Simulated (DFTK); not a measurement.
# PbO (Litharge) (P4/nmm) in DFTK: notebook

Aim: see how the results for PbO (Litharge) move with the level of theory and the settings. Levels: AM05, WC, r2SCAN, BJ06. Tasks: band structure.

All numbers are computed with DFTK 0.8.2; they aren't measurements. Logs are shortened: lines on timing, memory, paths and dates and some standing lists are left out, and cuts for length are marked.

## Step 1: Starting point

It takes space group P4/nmm (No. 129, tetragonal). The conventional cell has a = 3.990 Å, b = 3.990 Å, c = 5.010 Å, α = 90.00°, β = 90.00°, γ = 90.00°. Pb (site symmetry 4mm) is surrounded by 4 O at 2.33 Å. Around O (site symmetry -4m2) lie 4 Pb at 2.33 Å.

## Step 2: Band structure, AM05

The input, run.jl:

```julia
using DFTK
using PseudoPotentialData
using Unitful, UnitfulAtomic
using LinearAlgebra, Printf
include("save.jl")
disable_threading()

# lattice vectors are the columns
lattice = austrip(1u"Å") * [          3.99            0.0            0.0;
                      0.0           3.99            0.0;
                      0.0            0.0           5.01]
symbols   = [:Pb, :Pb, :O, :O]
positions = [[0.5, 0.0, 0.76],
             [0.0, 0.5, 0.24],
             [0.5, 0.5, 0.0],
             [0.0, 0.0, 0.0]]
pseudopotentials = Dict(:O => "O.upf", :Pb => "Pb.upf")
elements = Dict(s => ElementPsp(s, pseudopotentials; rcut=10.0) for s in unique(symbols))
atoms    = [elements[s] for s in symbols]

build_model(lattice, positions; symmetries=true) =
    model_DFT(lattice, atoms, positions;
              functionals=[:gga_x_am05, :gga_c_am05],
              temperature=austrip(0.05u"eV"),
              smearing=Smearing.FermiDirac(),
              symmetries)
Ecut  = 45.0  # hartree
kgrid = [5, 5, 4]
tol   = 1e-6
to_GPa = ustrip(uconvert(u"GPa", 1u"hartree/bohr^3"))

model = build_model(lattice, positions)
basis = PlaneWaveBasis(model; Ecut, kgrid)
display(basis)
scfres = self_consistent_field(basis;
                               tol,
                               nbandsalg=AdaptiveBands(model; n_bands_converge=25))
display(scfres.energies)
@printf "Fermi level: %.6f eV\n" ustrip(auconvert(u"eV", something(scfres.εF, NaN)))
forces = compute_forces_cart(scfres)
println("Forces (eV/Å)")
for (s, f) in zip(symbols, forces)
    @printf "%-3s %12.6f %12.6f %12.6f\n" s ustrip.(auconvert.(u"eV/Å", f))...
end
stress = compute_stresses_cart(scfres)
println("Stress (GPa)")
display(round.(stress * to_GPa; digits=4))
println("Levels at the first k-point (eV): ", round.(ustrip.(auconvert.(u"eV", scfres.eigenvalues[1][1:scfres.n_bands_converge])); digits=4))
save_scf!(scfres; forces, stress)

points = Dict("G" => [0.0, 0.0, 0.0], "A" => [0.5, 0.5, 0.5], "M" => [0.5, 0.5, 0.0], "R" => [0.0, 0.5, 0.5], "X" => [0.0, 0.5, 0.0], "Z" => [0.0, 0.0, 0.5])
segments = [("G", "X", 5), ("X", "M", 5), ("M", "G", 7), ("G", "Z", 4), ("Z", "R", 5), ("R", "A", 5), ("A", "Z", 7), ("X", "R", 4), ("M", "A", 4)]
kcoords = vcat([[points[a] + t * (points[b] - points[a]) for t in range(0, 1, n)] for (a, b, n) in segments]...)
bands = compute_bands(scfres, ExplicitKpoints(kcoords); n_bands=27, tol=1e-5)
for (k, ε) in zip(bands.basis.kpoints, bands.eigenvalues)
    @printf "%d %8.4f %8.4f %8.4f " k.spin k.coordinate...
    println(join([@sprintf("%9.4f", e) for e in ustrip.(auconvert.(u"eV", ε .- scfres.εF))]))
end
results["band_energies"] = rows(bands.eigenvalues); results["band_kpoints"] = rows(kcoords)
```

Potentials or basis: SG15 1.2 (PBE).

Started as:

```sh
$ julia --threads=1 run.jl  # save.jl only writes the numbers to a file and isn't shown; printed stress counts tension as positive; times include loading and compiling
```

The program printed:

```text
PlaneWaveBasis discretization:

    Ecut                 : 45.0 Ha
    fft_size             : (48, 48, 60), 138240 total points
    kgrid                : MonkhorstPack([5, 5, 4])
    num.   red. kpoints  : 100
    num. irred. kpoints  : 18

    Discretized Model(gga_x_am05+gga_c_am05, 3D):
        lattice (in Bohr)    : [7.54001   , 0         , 0         ]
                               [0         , 7.54001   , 0         ]
                               [0         , 0         , 9.46753   ]
        unit cell volume     : 538.25 Bohr³

        atoms                : O₂Pb₂
        atom potentials      : ElementPsp(:Pb, "Pb.upf")
                               ElementPsp(:Pb, "Pb.upf")
                               ElementPsp(:O, "O.upf")
                               ElementPsp(:O, "O.upf")

        num. electrons       : 40
        spin polarization    : none
        temperature          : 0.0018375 Ha
        smearing             : DFTK.Smearing.FermiDirac()

        terms                : Kinetic()
                               AtomicLocal()
                               AtomicNonlocal()
                               Ewald(nothing)
                               PspCorrection()
                               Hartree()
                               Xc(gga_x_am05, gga_c_am05)
                               Entropy()
n     Energy            log10(ΔE)   log10(Δρ)   Diag   Δtime
---   ---------------   ---------   ---------   ----   ------
  1   -144.1696181360                   -0.41    4.6    10.8s
  2   -144.4719868022       -0.52       -0.99    3.0    6.57s
  3   -144.4780963743       -2.21       -1.30    2.4    7.37s
  4   -144.4792071438       -2.95       -1.92    1.7    5.18s
  5   -144.4792496679       -4.37       -2.30    1.5    6.11s
  6   -144.4792585522       -5.05       -3.00    1.9    5.50s
  7   -144.4792591791       -6.20       -3.33    2.8    5.67s
  8   -144.4792592885       -6.96       -4.04    1.8    6.46s
  9   -144.4792592949       -8.20       -4.48    2.2    5.99s
 10   -144.4792592956       -9.17       -5.14    1.9    5.45s
 11   -144.4792592957      -10.11       -5.47    2.7    7.64s
 12   -144.4792592957      -11.12       -5.95    1.2    4.72s
 13   -144.4792592957      -11.82       -6.22    2.1    6.51s
Energy breakdown (in Ha):
    Kinetic             77.5974520
    AtomicLocal         -92.4622105
    AtomicNonlocal      -42.2193835
    Ewald               -113.5690016
    PspCorrection       11.8103317
    Hartree             35.0097189
    Xc                  -20.6461664
    Entropy             -0.0000000

    total               -144.479259295667
Fermi level: 2.255106 eV
Forces (eV/Å)
Pb     -0.000000    -0.000000     0.287519
Pb     -0.000000     0.000000    -0.287519
O      -0.000000    -0.000000     0.000000
O      -0.000000     0.000000     0.000000
Stress (GPa)
3×3 StaticArraysCore.SMatrix{3, 3, Float64, 9} with indices SOneTo(3)×SOneTo(3):
 -0.5285   0.0      0.0
  0.0     -0.5285  -0.0
  0.0      0.0      0.0454
Levels at the first k-point (eV): [-16.8357, -16.2531, -14.3962, -14.3962, -14.3382, -14.306, -14.2322, -14.1757, -14.1635, -14.1635, -14.1313, -12.8612, -5.7089, -5.2603, -2.7483, -2.7483, -0.2027, -0.1218, -0.1218, 1.4738, 3.787, 6.983, 6.983, 7.0153, 8.0096]
1   0.0000   0.0000   0.0000  -19.0908 -18.5082 -16.6514 -16.6514 -16.5933 -16.5611 -16.4873 -16.4308 -16.4186 -16.4186 -16.3864 -15.1163  -7.9640  -7.5154  -5.0034  -5.0034  -2.4578  -2.3769  -2.3769  -0.7813   1.5319   4.7279   4.7279   4.7602   5.7545   5.7545   6.6546
1   0.0000   0.1250   0.0000  -19.0565 -18.5217 -16.6434 -16.6422 -16.5815 -16.5521 -16.4917 -16.4409 -16.4232 -16.3936 -16.3730 -15.1531  -8.0332  -7.5063  -4.9484  -4.9086  -2.7984  -2.4842  -2.4244  -0.7778   1.9654   3.6677   4.8095   5.1808   5.2551   5.8231   6.8582
1   0.0000   0.2500   0.0000  -18.9664 -18.5639 -16.6211 -16.6172 -16.5469 -16.5310 -16.5042 -16.4437 -16.4344 -16.4115 -16.2593 -15.2754  -8.1597  -7.5470  -4.7559  -4.6375  -3.2523  -2.7860  -2.6840  -0.9939   2.7103   2.7113   4.7064   5.0458   5.6581   5.9663   7.1135
1   0.0000   0.3750   0.0000  -18.8498 -18.6361 -16.5892 -16.5843 -16.5299 -16.5249 -16.4977 -16.4448 -16.4402 -16.4317 -16.0578 -15.4948  -8.1817  -7.7412  -4.4067  -4.2270  -3.5244  -3.2272  -2.8638  -1.6595   2.4261   2.8164   5.0914   5.4006   6.0002   6.0174   7.5498
1   0.0000   0.5000   0.0000  -18.7343 -18.7343 -16.5546 -16.5546 -16.5523 -16.5523 -16.4556 -16.4556 -16.4447 -16.4447 -15.7803 -15.7803  -8.0153  -8.0153  -3.9465  -3.9465  -3.7335  -3.7335  -2.4428  -2.4428   2.5633   2.5633   5.7776   5.7776   5.8013   5.8013   8.3122
1   0.0000   0.5000   0.0000  -18.7343 -18.7343 -16.5546 -16.5546 -16.5523 -16.5523 -16.4556 -16.4556 -16.4447 -16.4447 -15.7803 -15.7803  -8.0153  -8.0153  -3.9465  -3.9465  -3.7335  -3.7335  -2.4428  -2.4428   2.5633   2.5633   5.7776   5.7776   5.8013   5.8013   8.3122
[... 38 lines left out ...]
1   0.5000   0.5000   0.3333  -18.7092 -18.7092 -16.5292 -16.5292 -16.4639 -16.4639 -16.4459 -16.4459 -16.4346 -16.4346 -15.6003 -15.6003  -8.9451  -8.9451  -4.5485  -4.5485  -2.8919  -2.8919  -1.7636  -1.7636   1.7036   1.7036   4.8434   4.8434   4.9441   4.9441   9.4005
1   0.5000   0.5000   0.5000  -18.7092 -18.7092 -16.5142 -16.5142 -16.4859 -16.4859 -16.4469 -16.4469 -16.4459 -16.4459 -15.5707 -15.5707  -8.9235  -8.9235  -4.6559  -4.6559  -3.0307  -3.0307  -1.7642  -1.7642   2.6013   2.6013   3.9051   3.9051   4.9458   4.9458  10.2776
```

Wall time 3.7 min (1 thread of Intel Xeon 6975P-C (Granite Rapids), shared host); peak memory 2.8 GiB.

What came out:

| Quantity | Value |
| --- | --- |
| Free energy | -3931.4809 eV |
| Pressure | 0.3 GPa |
| Largest force | 0.288 eV/Å |
| Band gap along the path | 1.08 eV, indirect (least direct gap 2.07 eV) |

Forces in eV/Å, atoms in the order of the input:
```
Pb   0.000  0.000  0.288
Pb   0.000  0.000 -0.288
O    0.000  0.000  0.000
O    0.000  0.000  0.000
```

Levels at the corners of the path, in eV from the valence-band top:
```csv
point,band 16,band 17,band 18,band 19,band 20,band 21,band 22,band 23,band 24,band 25
Γ,-4.23,-1.68,-1.60,-1.60,-0.01,2.31,5.50,5.50,5.53,6.53
X,-3.17,-2.96,-2.96,-1.67,-1.67,3.34,3.34,6.55,6.55,6.58
M,-3.40,-1.66,-1.66,-0.99,-0.99,1.08,1.08,5.19,5.19,7.81
Γ,-4.23,-1.68,-1.60,-1.60,-0.01,2.31,5.50,5.50,5.53,6.53
Z,-4.06,-1.73,-1.63,-1.63,-0.96,1.95,3.87,3.87,4.19,8.61
R,-3.66,-2.92,-2.92,-0.99,-0.99,3.04,3.04,6.18,6.18,7.30
A,-3.88,-2.26,-2.26,-0.99,-0.99,3.38,3.38,4.68,4.68,5.72
Z,-4.06,-1.73,-1.63,-1.63,-0.96,1.95,3.87,3.87,4.19,8.61
X,-3.17,-2.96,-2.96,-1.67,-1.67,3.34,3.34,6.55,6.55,6.58
R,-3.66,-2.92,-2.92,-0.99,-0.99,3.04,3.04,6.18,6.18,7.30
M,-3.40,-1.66,-1.66,-0.99,-0.99,1.08,1.08,5.19,5.19,7.81
A,-3.88,-2.26,-2.26,-0.99,-0.99,3.38,3.38,4.68,4.68,5.72
```

Caveat: the potentials were made for another functional, which shifts forces and pressure; spin-orbit coupling is left out, which moves the levels of the heavy elements.

## Step 3: Band structure, WC

run.jl, as its differences from that of step 2:

```diff
@@ -22,3 +22,3 @@
     model_DFT(lattice, atoms, positions;
-              functionals=[:gga_x_am05, :gga_c_am05],
+              functionals=[:gga_x_wc, :gga_c_pbe],
               temperature=austrip(0.05u"eV"),
```

Potentials or basis: SG15 1.2 (PBE).

Started as:

```sh
$ julia --threads=1 run.jl  # save.jl only writes the numbers to a file and isn't shown; printed stress counts tension as positive; times include loading and compiling
```

Run time: 3.3 min. Hardware: 1 thread of Intel Xeon 6975P-C (Granite Rapids), shared host; peak memory 2.7 GiB.

Results (log left out):

```
Free energy             : -3937.5674 eV
Pressure                : -0.5 GPa
Largest force           : 0.243 eV/Å
Band gap along the path : 1.03 eV, indirect (least direct gap 2.02 eV)
```

Forces on the atoms (eV/Å):
```
Pb   0.000  0.000  0.243
Pb   0.000  0.000 -0.243
O    0.000  0.000  0.000
O    0.000  0.000  0.000
```

Stress tensor (GPa, compression positive):
```
-0.31  0.00  0.00
 0.00 -0.31  0.00
 0.00  0.00 -0.95
```

Levels at the corners of the path, in eV from the valence-band top:
```
point  band 17  band 18  band 19  band 20  band 21  band 22  band 23  band 24
    Γ    -1.68    -1.59    -1.59    -0.01     2.30     5.46     5.46     5.51
    X    -2.95    -2.95    -1.67    -1.67     3.30     3.30     6.54     6.54
    M    -1.65    -1.65    -0.99    -0.99     1.03     1.03     5.11     5.11
    Γ    -1.68    -1.59    -1.59    -0.01     2.30     5.46     5.46     5.51
    Z    -1.72    -1.62    -1.62    -0.97     1.91     3.84     3.84     4.14
    R    -2.91    -2.91    -0.98    -0.98     2.99     2.99     6.16     6.16
    A    -2.26    -2.26    -0.99    -0.99     3.33     3.33     4.66     4.66
    Z    -1.72    -1.62    -1.62    -0.97     1.91     3.84     3.84     4.14
    X    -2.95    -2.95    -1.67    -1.67     3.30     3.30     6.54     6.54
    R    -2.91    -2.91    -0.98    -0.98     2.99     2.99     6.16     6.16
    M    -1.65    -1.65    -0.99    -0.99     1.03     1.03     5.11     5.11
    A    -2.26    -2.26    -0.99    -0.99     3.33     3.33     4.66     4.66
```

Caveat: the potentials were made for another functional, which shifts forces and pressure; spin-orbit coupling is left out, which moves the levels of the heavy elements.

## Step 4: Band structure, r2SCAN

run.jl, as its differences from that of step 3:

```diff
@@ -22,3 +22,3 @@
     model_DFT(lattice, atoms, positions;
-              functionals=[:gga_x_wc, :gga_c_pbe],
+              functionals=r2SCAN(),
               temperature=austrip(0.05u"eV"),
```

Started as:

```sh
$ julia --threads=1 run.jl  # save.jl only writes the numbers to a file and isn't shown; printed stress counts tension as positive; times include loading and compiling
```

Run time: 7.9 min. Hardware: 1 thread of Intel Xeon 6975P-C (Granite Rapids), shared host; peak memory 2.8 GiB.

Results (log left out):

| Quantity | Value |
| --- | --- |
| Free energy | -3924.3957 eV |
| Pressure | -0.6 GPa |
| Largest force | 0.419 eV/Å |
| Band gap along the path | 1.58 eV, indirect (least direct gap 2.39 eV) |

Forces in eV/Å, atoms in the order of the input:
```
Pb   0.000  0.000  0.419
Pb   0.000  0.000 -0.419
O    0.000  0.000  0.000
O    0.000  0.000  0.000
```

Stress tensor (GPa, compression positive):
```
-0.39  0.00  0.00
 0.00 -0.39  0.00
 0.00  0.00 -1.12
```

Levels at the corners of the path, in eV from the valence-band top:
```
point  band 17  band 18  band 19  band 20  band 21  band 22  band 23  band 24
    Γ    -1.49    -1.45    -1.45     0.00     2.68     5.95     6.06     6.06
    X    -2.78    -2.78    -1.57    -1.57     3.71     3.71     7.05     7.05
    M    -1.75    -1.75    -0.80    -0.80     1.58     1.58     5.72     5.72
    Γ    -1.49    -1.45    -1.45     0.00     2.68     5.95     6.06     6.06
    Z    -1.52    -1.48    -1.48    -0.82     2.26     4.36     4.36     4.49
    R    -2.75    -2.75    -0.95    -0.95     3.45     3.45     6.69     6.69
    A    -2.30    -2.30    -0.81    -0.81     3.96     3.96     5.17     5.17
    Z    -1.52    -1.48    -1.48    -0.82     2.26     4.36     4.36     4.49
    X    -2.78    -2.78    -1.57    -1.57     3.71     3.71     7.05     7.05
    R    -2.75    -2.75    -0.95    -0.95     3.45     3.45     6.69     6.69
    M    -1.75    -1.75    -0.80    -0.80     1.58     1.58     5.72     5.72
    A    -2.30    -2.30    -0.81    -0.81     3.96     3.96     5.17     5.17
```

Caveat: the potentials were made for another functional, which shifts forces and pressure; spin-orbit coupling is left out, which moves the levels of the heavy elements.

[end of part 1 of 2]
